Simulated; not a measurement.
**YN: energy along a strain**

YN, Fm-3m, a = 4.906 Å. The program: PBE, PAW, 420 eV, Γ-centred 12×12×12 mesh on 2 atoms, Gaussian smearing 0.03 eV; no spin polarisation. Cell vectors (Å): 0.000 2.453 2.453; 2.453 0.000 2.453; 2.453 2.453 0.000. The cell is strained by x per cent times the pattern (0 0 0 0 1 0) in the order xx yy zz yz xz xy (engineering shears), with fractional coordinates held. y is the free energy over the start, V0 = 14.759 Å³/atom. Symmetry makes y even in x.

```tsv
x (%)	y (meV/atom)
-6.00	20.62
-3.00	5.16
0.00	0.00
0.75	0.33
1.50	1.30
2.25	2.90
3.75	?
4.50	11.59
5.25	15.78
```

Q: Fit y = c2 x² + c4 x⁴ to the other rows, get the stiffness along the pattern, and predict the missing energy.

A: Least squares on the rows shown. y = 0.57259 x² + 2.2544×10⁻⁶ x⁴. The clamped-ion stiffness p·C·p = 2 × 5.726 eV × 160.2 / 14.759 Å³ = 124 GPa, which is C55 in these axes (C44 of the cubic crystal). At x = 3.75 the fit asked for gives 8.05 meV/atom. The run gave 8.06 meV/atom, so the fit is 0.01 meV/atom too low, within twice the rms miss on the fitted rows (0.007 meV/atom).

Timing: 9 of the runs behind this (PBE single point; inputs of 2 atoms) took 1.7 to 6.1 s of wall time each (median 5.4 s), on one thread (processor not recorded). The program was a development build.
